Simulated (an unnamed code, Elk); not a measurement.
## Volume dependence in MgSe by APW+lo

```
Mg Se
1.0
     0.00000    2.72550    2.72550
     2.72550    0.00000    2.72550
     2.72550    2.72550    0.00000
Mg Se
1 1
Direct
  0.00000 0.00000 0.00000
  0.50000 0.50000 0.50000
```

Atoms are numbered in the order listed.

Conventional cell: a = 5.451 Å, b = 5.451 Å, c = 5.451 Å, α = 90.00°, β = 90.00°, γ = 90.00°. Mg (atom 1) is surrounded by 6 Se at 2.73 Å. Around Se (atom 2) lie 6 Mg at 2.73 Å.

The cell is COD entry 9008673, as deposited and not checked against the literature; nothing was relaxed. It is an old determination, and later ones may differ.

Method: Elk 11.2.3 with local patches, DFT, PBE, all-electron APW+lo, Dirac cores, scalar-relativistic bands.

Numerical set-up: a Γ-centred 9×9×9 k mesh, Fermi–Dirac smearing of 0.0272 eV, R·Kmax = 8 on the mean sphere radius, lmax = 10, no spin polarisation; Elk's stock basis has no local orbital for empty d or f shells, so empty levels can lie too high; the unnamed code's LAPW agrees with Elk's plain run of this crystal within 0.15 eV in the gap (where the two part, Elk's levels and gaps are left out).

Sphere radii are held at Mg 2.20, Se 2.40 bohr in all runs.

```
             run  gap on the k mesh (eV)  sphere charge Mg1 (e)  sphere charge Se2 (e)
V/V(cell) = 0.97                       ?                 10.451                 32.667
   V/V(cell) = 1                       ?                 10.431                 32.643
V/V(cell) = 1.03                       ?                 10.414                 32.621
```

Give the missing entry: row "V/V(cell) = 1.03", column "gap on the k mesh (eV)".

1.90.

What belongs in the row "V/V(cell) = 0.97", column "gap on the k mesh (eV)"?

2.00.

Fill in "gap on the k mesh (eV)" for the row "V/V(cell) = 1".

1.95.

Wall-clock times with 2 atoms in the input: unnamed code, 12 s, on one thread of AMD EPYC 9R45 (Zen 5) or Arm Neoverse V1 (where recorded). The times give a sense of scale. Some hosts were shared, so the times are rough. The unnamed code was a development build.
